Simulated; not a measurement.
A run of the program is set up as follows.

Contents of input.yaml:

```yaml
crystal:
  lattice:
    - [4.1521, 0.0, 0.0]
    - [-2.07605, 3.5958240791, 0.0]
    - [0.0, 0.0, 5.6719]
  atoms:
    - { symbol: Te, position: [0.6666666667, 0.3333333333, 0.75] }
    - { symbol: Te, position: [0.3333333333, 0.6666666667, 0.25] }
    - { symbol: Pd, position: [0.0, 0.0, 0.5] }
    - { symbol: Pd, position: [0.0, 0.0, 0.0] }
hamiltonian:
  xc: pbe
  pseudopotentials: { kind: paw }
kpoints:
  mp_grid: { grid: [7, 7, 5] }
scf:
  occupations: { method: gaussian, width: 0.028 }
output:
  forces: true
  stress: true
  eigenvalues: true
```

Potentials or basis: built-in PAW.

Command:

```sh
$ dft run input.yaml --threads 2 --pin off --max-ram 5632MiB --backend cpu --events-out ev --progress --plain --runs-dir out
```

What does it give for the band gap on the k mesh?

None (metal or under the smearing width).

Predict the pressure.

4.7 GPa.

Stress tensor (GPa, compression positive):
```
4.77 0.00 0.00
0.00 4.77 0.00
0.00 0.00 4.45
```

Spin-orbit coupling is left out, which matters for the levels of Te.

Timing: a run of the PBE single point behind this (4 atoms in its input) took 1.8 s of wall time on 2 threads of Arm Neoverse V2, with a peak memory of 0.38 GiB. The host was shared, and the program was a development build.
